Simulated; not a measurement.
# BiO (R3m): further runs

Runs on BiO. Level: PBEsol. Tasks: elastic constants, density of states.

Program: an electronic-structure code. These are calculated values, not measurements. Logs are shortened: lines on timing, memory, paths and dates and some standing lists are left out, and cuts for length are marked.

### 1 The structure

Symmetry: R3m, No. 160, trigonal system. The conventional cell has a = 4.000 Å, b = 4.000 Å, c = 9.367 Å, α = 90.00°, β = 90.00°, γ = 120.00°. Bi (site symmetry 3m) has 4 O at 2.41 to 2.44 Å as nearest neighbours. Around O (site symmetry 3m) lie 4 Bi at 2.41 to 2.44 Å.

The cell comes from a database or a generator and needn't be the stable form of this composition.

### 2 Elastic constants, PBEsol

Input file input.yaml:

```yaml
crystal:
  lattice:
    - [1.9998985427, 1.154641962, 3.1223286876]
    - [-1.9998985427, 1.154641962, 3.1223286876]
    - [0.0, -2.309283924, 3.1223286876]
  atoms:
    - { symbol: Bi, position: [0.007272, 0.007272, 0.007272] }
    - { symbol: O, position: [0.267728, 0.267728, 0.267728] }
hamiltonian:
  xc: pbesol
  pseudopotentials: { kind: paw }
kpoints:
  mp_grid: { grid: [8, 8, 8] }
scf:
  occupations: { method: fermi_dirac, width: 0.05 }
output:
  forces: true
  stress: true
elastic:
  mode: relaxed_ion
  stencil: two_point
```

Potentials or basis: built-in PAW.

Started as:

```console
$ dft run input.yaml --threads 2 --pin off --max-ram 5632MiB --backend cpu --events-out ev --progress --plain --runs-dir out
```

Standard output:

```text
Warning: RAYON_NUM_THREADS=2 ignored (pool sized by the plan → 2); use --threads N
Engine: dft, aarch64-unknown-linux-gnu
Pseudopotentials: kind: paw
Pseudopotential: Bi, paw, valence charge 15, recommended cutoff 420 eV (normal), Bi.paw
Pseudopotential: O, paw, valence charge 6, recommended cutoff 420 eV (normal), O.paw
Functional definition: PBEsol
  exchange = pbesol_x
  correlation = pbesol_c
Crystal: 2 atoms, lattice volume = 43.260 Å³
Basis set: ecut = 420 eV, 857 PW (Γ), exchange–correlation on 54×54×54 points (8 copies of the dense FFT grid, shifted against one another)
Bands: 15, of which v1, the nominal top of the filled ones, is band 11 counted from 1 (10 counted from 0)
Symmetry: 6 space group operations
Space group: R3m (ITA 160), of the structure as read, at distance tolerance 3.5e-5 Å
k-points: 65 of 512 (time reversal used)
Non-local potential: Bi, projectors of the file, l = 0: 2, l = 1: 2, l = 2: 2, l = 3: 2
Non-local potential: O, projectors of the file, l = 0: 2, l = 1: 2, l = 2: 1
PAW form: soft (Blöchl's): semilocal exchange-correlation on the pseudo side does not see the compensation charge
PAW frozen core: Bi, regenerated for the run's functional, and the local potential with it (the file was generated under x = pbe(κ = 0.804, μ = 0.2195149727645171), c = pbe(β = 0.06672455060314922))
PAW frozen core: O, regenerated for the run's functional, and the local potential with it (the file was generated under x = pbe(κ = 0.804, μ = 0.2195149727645171), c = pbe(β = 0.06672455060314922))
PAW one-centre angular grid: Bi, 590 points (default); XC on 64 Gauss nodes
PAW one-centre angular grid: O, 110 points (default); XC on 64 Gauss nodes
Initial density: superposition of atomic densities (neutral atoms: chi_scale 0, normalization atom), corrected by the library's trained network
Initial wavefunctions: pseudopotential atomic-orbital guess
Functional: x = pbesol(κ = 0.804, μ = 0.12345679012345678), c = pbesol(β = 0.046)
SCF iter   1: F=—  HF=-12801.397645 eV  |F-HF|=—  |Δ(HF+E_count)|=         —  Δρ=2.28e-2  dr2=2.45e-1  ethr=1.77e-3  ⟨swp⟩=5.8  Hψ=5134  notcnv=0
preconditioner: auto → LDOS  [metal: Δε(μ)=0.107 eV  Ē_g=19.987 eV  σ=0.050 eV  W_gap=0.48  n_scr=14 (ndim 8)  ℏωp=25.9 eV  f_vac=0.027  D(μ)=1.23/eV (n_scr^D=14)  β→1.0]
SCF iter   2: F=—  HF=-12801.353987 eV  |F-HF|=—  |Δ(HF+E_count)|=   4.37e-2  Δρ=4.12e-3  dr2=3.90e-3  ethr=1.16e-3  ⟨swp⟩=2.0  Hψ=1757  notcnv=0  defer=1
SCF iter   3: F=—  HF=-12801.352933 eV  |F-HF|=—  |Δ(HF+E_count)|=   1.05e-3  Δρ=1.54e-3  dr2=9.21e-4  ethr=1.86e-5  ⟨swp⟩=2.0  Hψ=1505  notcnv=0  defer=1
SCF iter   4: F=—  HF=-12801.352805 eV  |F-HF|=—  |Δ(HF+E_count)|=   1.28e-4  Δρ=7.12e-4  dr2=2.27e-4  ethr=4.38e-6  ⟨swp⟩=2.7  Hψ=1719  notcnv=0  defer=1
SCF iter   5: F=—  HF=-12801.352759 eV  |F-HF|=—  |Δ(HF+E_count)|=   4.58e-5  Δρ=1.47e-4  dr2=1.20e-5  ethr=1.08e-6  ⟨swp⟩=2.2  Hψ=1670  notcnv=0  defer=1
SCF iter   6: F=—  HF=-12801.352767 eV  |F-HF|=—  |Δ(HF+E_count)|=   7.55e-6  Δρ=3.19e-5  dr2=4.59e-7  ethr=5.72e-8  ⟨swp⟩=2.4  Hψ=1673  notcnv=0  defer=1
SCF iter   7: F=—  HF=-12801.352767 eV  |F-HF|=—  |Δ(HF+E_count)|=   2.96e-7  Δρ=6.38e-6  dr2=1.78e-8  ethr=2.19e-9  ⟨swp⟩=2.8  Hψ=1744  notcnv=0  defer=1
SCF iter   8: F=—  HF=-12801.352767 eV  |F-HF|=—  |Δ(HF+E_count)|=   1.25e-8  Δρ=1.58e-6  dr2=1.06e-9  ethr=8.49e-11  ⟨swp⟩=2.4  Hψ=1368  notcnv=0  defer=1
SCF iter   9: F=—  HF=-12801.352767 eV  |F-HF|=—  |Δ(HF+E_count)|=  5.04e-10  Δρ=4.97e-7  dr2=1.19e-10  ethr=5.05e-12  ⟨swp⟩=2.0  Hψ=1629  notcnv=0  defer=1
SCF iter  10: F=—  HF=-12801.352767 eV  |F-HF|=—  |Δ(HF+E_count)|=  3.64e-11  Δρ=9.31e-8  dr2=2.66e-12  ethr=5.66e-13 (applied; sched 1.00e-12)  ⟨swp⟩=2.0  Hψ=1647  notcnv=0  defer=1
SCF iter  11: F=-12801.352767 eV  HF=-12801.352767 eV  |F-HF|=3.64e-12  |Δ(HF+E_count)|=    0.00e0  Δρ=1.47e-8  dr2=6.07e-14  ethr=1.00e-12  ⟨swp⟩=3.2  Hψ=4184  notcnv=0
SCF 1 converged in 11 iterations: F = -12801.352767 eV  dr2 = 6.07e-14
relax step   1: F+E_penalty+E_count = -12801.35276703 eV  Δ(F+E_penalty+E_count) = +0.000e0 eV  max|allowed force component| = 3.512e-2 eV/Å  Δτ_max = 0.0000 Å  (11 SCF iters, accepted)
Initial density: handed on by an earlier stage of this run
Initial wavefunctions: pseudopotential atomic-orbital guess (no wavefunctions were taken with the density)
iter 1 solved again at ethr=4.39e-4 eV; its pass at ethr=3.10e-3 eV (dr2=9.21e-2 eV) is discarded
SCF iter   1: F=—  HF=-12801.391205 eV  |F-HF|=—  |Δ(HF+E_count)|=         —  Δρ=1.43e-2  dr2=9.25e-2  ethr=4.39e-4  ⟨swp⟩=1.0  Hψ=6658  notcnv=0
preconditioner: auto → LDOS  [metal: Δε(μ)=0.073 eV  Ē_g=20.055 eV  σ=0.050 eV  W_gap=0.34  n_scr=14 (ndim 8)  ℏωp=25.9 eV  f_vac=0.022  D(μ)=1.20/eV (n_scr^D=8)  β→1.0]
SCF iter   2: F=—  HF=-12801.385805 eV  |F-HF|=—  |Δ(HF+E_count)|=   5.40e-3  Δρ=1.35e-2  dr2=8.34e-2  ethr=4.39e-4  ⟨swp⟩=3.0  Hψ=2194  notcnv=0
SCF iter   3: F=—  HF=-12801.352906 eV  |F-HF|=—  |Δ(HF+E_count)|=   3.29e-2  Δρ=5.51e-4  dr2=5.58e-5  ethr=3.97e-4  ⟨swp⟩=2.8  Hψ=2052  notcnv=0
SCF iter   4: F=—  HF=-12801.352983 eV  |F-HF|=—  |Δ(HF+E_count)|=   7.74e-5  Δρ=1.85e-4  dr2=9.21e-6  ethr=2.66e-7  ⟨swp⟩=2.0  Hψ=1668  notcnv=0
SCF iter   5: F=—  HF=-12801.353003 eV  |F-HF|=—  |Δ(HF+E_count)|=   1.92e-5  Δρ=2.29e-5  dr2=2.04e-7  ethr=4.39e-8  ⟨swp⟩=3.0  Hψ=1667  notcnv=0
SCF iter   6: F=—  HF=-12801.352994 eV  |F-HF|=—  |Δ(HF+E_count)|=   8.53e-6  Δρ=8.75e-6  dr2=3.40e-8  ethr=9.70e-10  ⟨swp⟩=2.0  Hψ=1634  notcnv=0
SCF iter   7: F=—  HF=-12801.352994 eV  |F-HF|=—  |Δ(HF+E_count)|=   1.47e-9  Δρ=3.15e-6  dr2=4.06e-9  ethr=1.62e-10  ⟨swp⟩=2.0  Hψ=1571  notcnv=0
SCF iter   8: F=—  HF=-12801.352994 eV  |F-HF|=—  |Δ(HF+E_count)|=  7.46e-11  Δρ=4.53e-7  dr2=9.76e-11  ethr=1.93e-11  ⟨swp⟩=2.0  Hψ=1595  notcnv=0
SCF iter   9: F=—  HF=-12801.352994 eV  |F-HF|=—  |Δ(HF+E_count)|=  2.18e-11  Δρ=1.11e-7  dr2=6.01e-12  ethr=4.65e-13 (applied; sched 1.00e-12)  ⟨swp⟩=2.3  Hψ=1264  notcnv=0
SCF iter  10: F=—  HF=-12801.352994 eV  |F-HF|=—  |Δ(HF+E_count)|=  1.82e-12  Δρ=2.36e-8  dr2=2.13e-13  ethr=2.86e-14 (applied; sched 1.00e-12)  ⟨swp⟩=2.4  Hψ=1476  notcnv=0
SCF iter  11: F=-12801.352994 eV  HF=-12801.352994 eV  |F-HF|=0.00e0  |Δ(HF+E_count)|=  5.46e-12  Δρ=5.49e-9  dr2=1.40e-14  ethr=1.00e-12  ⟨swp⟩=4.7  Hψ=3056  notcnv=0
SCF 2 converged in 11 iterations: F = -12801.352994 eV  dr2 = 1.40e-14
relax step   2: F+E_penalty+E_count = -12801.35299407 eV  Δ(F+E_penalty+E_count) = -2.270e-4 eV  max|allowed force component| = 2.483e-2 eV/Å  Δτ_max = 0.0038 Å  (11 SCF iters, accepted)
[... 297 lines left out ...]
SCF iter   4: F=—  HF=-12801.353220 eV  |F-HF|=—  |Δ(HF+E_count)|=    0.00e0  Δρ=8.67e-8  dr2=3.37e-12  ethr=2.58e-13 (applied; sched 1.00e-12)  ⟨swp⟩=2.8  Hψ=3354  notcnv=0  defer=1
SCF iter   5: F=—  HF=-12801.353220 eV  |F-HF|=—  |Δ(HF+E_count)|=  1.82e-12  Δρ=3.98e-8  dr2=7.75e-13  ethr=1.61e-14 (applied; sched 1.00e-12)  ⟨swp⟩=2.0  Hψ=3704  notcnv=0  defer=1
SCF iter   6: F=-12801.353220 eV  HF=-12801.353220 eV  |F-HF|=1.82e-12  |Δ(HF+E_count)|=  3.64e-12  Δρ=7.58e-9  dr2=2.32e-14  ethr=1.00e-12  ⟨swp⟩=3.5  Hψ=9678  notcnv=0
SCF 29 converged in 6 iterations: F = -12801.353220 eV  dr2 = 2.32e-14
relax step   3: F+E_penalty+E_count = -12801.35321998 eV  Δ(F+E_penalty+E_count) = -6.668e-9 eV  max|allowed force component| = 2.407e-7 eV/Å  Δτ_max = 0.0001 Å  (6 SCF iters, accepted)
iter 1 solved again at ethr=1.00e-12 eV; its pass at ethr=3.10e-3 eV (dr2=8.30e-12 eV) is discarded
SCF iter   1: F=—  HF=-12801.353217 eV  |F-HF|=—  |Δ(HF+E_count)|=         —  Δρ=2.14e-7  dr2=6.85e-12  ethr=1.00e-12  ⟨swp⟩=3.0  Hψ=14989  notcnv=0
SCF iter   2: F=—  HF=-12801.353220 eV  |F-HF|=—  |Δ(HF+E_count)|=   2.64e-6  Δρ=2.10e-7  dr2=6.77e-12  ethr=3.26e-14 (applied; sched 1.00e-12)  ⟨swp⟩=3.0  Hψ=4628  notcnv=0
SCF iter   3: F=—  HF=-12801.353220 eV  |F-HF|=—  |Δ(HF+E_count)|=  5.46e-12  Δρ=1.03e-7  dr2=1.55e-12  ethr=3.22e-14 (applied; sched 1.00e-12)  ⟨swp⟩=1.0  Hψ=2250  notcnv=0
SCF iter   4: F=—  HF=-12801.353220 eV  |F-HF|=—  |Δ(HF+E_count)|=  3.64e-12  Δρ=6.88e-8  dr2=7.04e-13  ethr=7.38e-15 (applied; sched 1.00e-12)  ⟨swp⟩=1.0  Hψ=2250  notcnv=0
SCF iter   5: F=—  HF=-12801.353220 eV  |F-HF|=—  |Δ(HF+E_count)|=  9.09e-12  Δρ=2.96e-8  dr2=1.36e-13  ethr=3.35e-15 (applied; sched 1.00e-12)  ⟨swp⟩=1.0  Hψ=2250  notcnv=0
SCF iter   6: F=—  HF=-12801.353220 eV  |F-HF|=—  |Δ(HF+E_count)|=  5.46e-12  Δρ=2.64e-8  dr2=1.04e-13  ethr=1.00e-12  ⟨swp⟩=4.0  Hψ=6559  notcnv=0
SCF iter   7: F=-12801.353220 eV  HF=-12801.353220 eV  |F-HF|=5.46e-12  |Δ(HF+E_count)|=  1.82e-12  Δρ=8.70e-9  dr2=1.18e-14  ethr=1.00e-12  ⟨swp⟩=4.0  Hψ=6642  notcnv=0
SCF 30 converged in 7 iterations: F = -12801.353220 eV  dr2 = 1.18e-14
SCF converged after 10 iterations
Free energy (F): -12801.353212 eV
Harris-Foulkes:  -12801.353212 eV  (|F-HF|=1.82e-12)
Internal energy: -12801.342270 eV  (E = F + TS)
E sigma→0 (E₀):  -12801.347741 eV
Entropy (-TS):   -0.010942 eV (-5.471 meV/atom)
Fermi energy:    9.821832 eV
--- Per-component energies (eV) ---
  E_band       = -120.672184
  E_kinetic    = 473.106281
  E_local      = -1893.860541  (includes V_loc(G=0)·N_el)
  E_nonlocal   = 612.592846
  E_hartree    = 623.137059
  E_xc         = -222.863766
  E_vxc        = -237.056482  (∫ρ·V_xc dr)
  E_paw        = -10660.477903  (= ΣΔE_a)
  E_vpaw       = -321.730175  (= ΣTr[D̂ρ^β])
  E_aug_tail   = 0.001768  (compensation charges beyond the density's cutoff)
  E_ewald      = -1733.103053
  E_core_change = 0.125040  (= ΣΔE_core)
  E_smearing   = -0.010942  (= −TS)
  E_closure    = 0.000000  (closes the sum)
  Σ components = -12801.353212   (vs F -12801.353212, Δ=0.00e0)
--- Forces (eV/Å), atoms counted from 1 ---
  atom   1  Bi     0.00000000     0.00000000    -0.00001193
  atom   2  O     -0.00000000    -0.00000000     0.00001191
  max |Σ_I F_I| component: 1.64e-8 eV/Å
--- Stress (GPa, compression-positive) ---
       -2.990870       0.000000      -0.000000
        0.000000      -2.990870      -0.000000
       -0.000000       0.000000      -2.609947
  P = ⅓ Tr σ = -2.8639 GPa (-28.639 kbar)
--- Band table (eV; the first three rows and the last of 65) ---
  k-point 0: bands = ["-13.9737", "-13.9737", "-13.9581", "-13.9315", "-13.9315", "-9.7789", "-0.5165", "5.4601", "5.4601", "5.6385", "11.8493", "11.8493", "12.2310", "15.0753", "19.6628"]
  k-point 1: bands = ["-13.9823", "-13.9699", "-13.9551", "-13.9314", "-13.9305", "-9.6868", "-0.6704", "5.3774", "5.4714", "5.5614", "11.0366", "11.9785", "12.2502", "16.2013", "19.0768"]
  k-point 2: bands = ["-14.0057", "-13.9639", "-13.9511", "-13.9279", "-13.9221", "-9.4506", "-1.0590", "5.1907", "5.3516", "5.4330", "10.1874", "12.2457", "12.3353", "16.7621", "18.7384"]
  k-point 64: bands = ["-14.0463", "-13.9623", "-13.9623", "-13.9025", "-13.9025", "-9.0106", "-1.3768", "4.7103", "4.9093", "4.9093", "10.2286", "12.0921", "12.0921", "16.0698", "19.3422"]
--- Elastic constants: 3 strain directions × 2 members + reference (group order 6) ---
  dense FFT box of the reference and of every strained cell: 27×27×27
  strains applied: 11, 33, 23; error gains: componentwise 1.00 (the most a stress slope's error grows in a printed constant), spectral 1.41 (1 for all six strains in a standard setting)
  reference relaxed by the batch: 4 steps; max|allowed force component| 3.51e-2 eV/Å at the deck's positions, 1.19e-5 at the last accepted step, 1.19e-5 by the solve of record
  largest displacement 1.2e-2 Å; the constants are those of the deck's cell at these positions:
  atoms:
    - { symbol: Bi, position: [0.008601185373276315, 0.008601185373276315, 0.008601185373276315] }
    - { symbol: O, position: [0.26639881462672366, 0.26639881462672366, 0.26639881462672366] }
  C = ∂σ_k/∂η_j (tension-positive GPa; Voigt order 11 22 33 23 13 12):
        84.579     80.194     64.323     -4.795     -0.000      0.000
        80.194     84.579     64.323      4.795     -0.000      0.000
        64.683     64.683     71.981      0.000     -0.000      0.000
        -4.792      4.792      0.000     -1.591     -0.000     -0.000
         0.000      0.000      0.000      0.000     -1.591     -4.792
         0.000      0.000      0.000     -0.000     -4.795      2.193
  reference stress σ⁰ (GPa):      2.991      2.991      2.610     -0.000      0.000     -0.000
  C* (energy form; C + prestress term) asymmetry max|C*_kj − C*_jk| = 2.120e-2 GPa — a small one proves nothing (zero by symmetry where the batch's group is 432, −43m or m−3m); a large one is finite-difference/SCF noise where every solve meets its electron count
  moduli (Voigt/Reuss/Hill, GPa): K = 73.28/69.78/71.53   G = 1.93/63.48/32.70   E = 85.14   ν = 0.302
  mechanically stable: NO (min eigenvalue of sym C = -6.01 GPa)
  strain η (Voigt 11):  stress-route row diagonal C_11 = 84.58 GPa, energy-path curvature d²(F+E_count+ΔE)/dδ²/Ω₀ = 84.44 GPa
         δ    σ_11 (GPa)             F (eV)   n_scf  n_hpsi   n_pw
    -2.000e-3       2.8217      -12801.3547870       6   34210    863   relax 4 steps, max|allowed force component| 1.59e-7 eV/Å
     2.000e-3       3.1600      -12801.3515386       7   41750    867   relax 3 steps, max|allowed force component| 8.21e-7 eV/Å
  strain η (Voigt 33):  stress-route row diagonal C_33 = 71.98 GPa, energy-path curvature d²(F+E_count+ΔE)/dδ²/Ω₀ = 71.76 GPa
         δ    σ_33 (GPa)             F (eV)   n_scf  n_hpsi   n_pw
    -2.000e-3       2.4655      -12801.3545958       7   16156    861   relax 3 steps, max|allowed force component| 1.21e-6 eV/Å
     2.000e-3       2.7534      -12801.3517483       6   15359    866   relax 3 steps, max|allowed force component| 1.85e-6 eV/Å
  strain η (Voigt 23):  stress-route row diagonal C_44 = -1.59 GPa, energy-path curvature d²(F+E_count+ΔE)/dδ²/Ω₀ = -3.15 GPa
         δ    σ_23 (GPa)             F (eV)   n_scf  n_hpsi   n_pw
    -2.000e-3       0.0029      -12801.3532170       6   34351    866   relax 3 steps, max|allowed force component| 6.74e-6 eV/Å
     2.000e-3      -0.0035      -12801.3532200       7   40816    865   relax 3 steps, max|allowed force component| 2.41e-7 eV/Å
```

Run time: 2 min. Hardware: 2 threads of Arm Neoverse V1, shared host; peak memory 0.43 GiB.

What came out:

```
Free energy            : -12801.3532 eV
Pressure               : -2.9 GPa
Band gap on the k mesh : none (metal or under the smearing width)
Voigt bulk modulus     : 73 GPa
```

Elastic tensor in Voigt notation (GPa, in the Cartesian axes of the cell as first typed):
```
85 80 64 -5  0  0
80 85 64  5  0  0
65 65 72  0  0  0
-5  5  0 -2  0  0
 0  0  0  0 -2 -5
 0  0  0  0 -5  2
```

Caveat: the elastic tensor has a negative eigenvalue, so either the cell is unstable as it stands or the mesh is too thin; the pressure holds a Pulay correction of +0.3 GPa for the finite cutoff; spin-orbit coupling is left out, which moves the levels of the heavy elements; an odd number of electrons without spin polarisation forces a metal; a magnetic or distorted state may lie lower; the PAW data sets come from PBE, with cores solved anew for the run's functional, which leaves a small shift of forces and pressure.

### 3 Density of states, PBEsol

Changes to input.yaml since step 2:

```diff
@@ -15,2 +15,3 @@
   occupations: { method: fermi_dirac, width: 0.05 }
+  n_extra_bands: 6
 output:
@@ -18,4 +19,7 @@
   stress: true
-elastic:
-  mode: relaxed_ion
-  stencil: two_point
+  eigenvalues: true
+  dos: { projected: false, de: 0.05, nscf_kmesh: { grid: [12, 12, 12] } }
+  write_density: true
+  write_potential: true
+  elf: true
+  volumetric_format: npy
```

Potentials or basis: built-in PAW.

Started as:

```console
$ dft run input.yaml --threads 2 --pin off --max-ram 5632MiB --backend cpu --events-out ev --progress --plain --runs-dir out
```

It took 6.9 s on 2 threads of Arm Neoverse V1, shared host; peak memory 0.38 GiB.

The run converged. Its results:

- Free energy: -12801.3528 eV
- Pressure: -2.9 GPa
- Largest force: 0.035 eV/Å
- Band gap on the k mesh: none (metal or under the smearing width)
- Density of states at the Fermi level: 1.60 states/eV per cell

Forces in eV/Å, atoms in the order of the input:
```
Bi   0.000  0.000  0.035
O    0.000  0.000 -0.035
```

Stress tensor (GPa, compression positive):
```
-2.96  0.00  0.00
 0.00 -2.96  0.00
 0.00  0.00 -2.82
```

Levels at points of the mesh, in eV from the Fermi level:
| k point | band 8 | band 9 | band 10 | band 11 | band 12 | band 13 |
| --- | --- | --- | --- | --- | --- | --- |
| (0.00, 0.00, 0.00) | -4.38 | -4.38 | -4.12 | 2.07 | 2.07 | 2.37 |
| (0.00, 0.00, -0.50) | -4.90 | -4.69 | -4.60 | 0.19 | 2.47 | 2.79 |
| (0.00, -0.50, -0.50) | -5.77 | -5.48 | -2.76 | -2.00 | 3.17 | 3.17 |
| (-0.50, -0.50, -0.50) | -5.17 | -4.91 | -4.91 | 0.40 | 2.26 | 2.26 |

States per cell in windows of 1 eV (zero at the Fermi level; states under -8 eV left out):
| from (eV) | total |
| --- | --- |
| -8.0 | 0.00 |
| -7.0 | 0.46 |
| -6.0 | 2.26 |
| -5.0 | 1.45 |
| -4.0 | 1.01 |
| -3.0 | 0.82 |
| -2.0 | 0.20 |
| -1.0 | 0.70 |
| 0.0 | 1.17 |
| 1.0 | 1.00 |
| 2.0 | 2.45 |
| 3.0 | 0.47 |
| 4.0 | 0.06 |
| 5.0 | 0.42 |
| 6.0 | 0.92 |
| 7.0 | 0.60 |

Caveat: the pressure holds a Pulay correction of +0.3 GPa for the finite cutoff; spin-orbit coupling is left out, which moves the levels of the heavy elements; an odd number of electrons without spin polarisation forces a metal; a magnetic or distorted state may lie lower; the PAW data sets come from PBE, with cores solved anew for the run's functional, which leaves a small shift of forces and pressure.
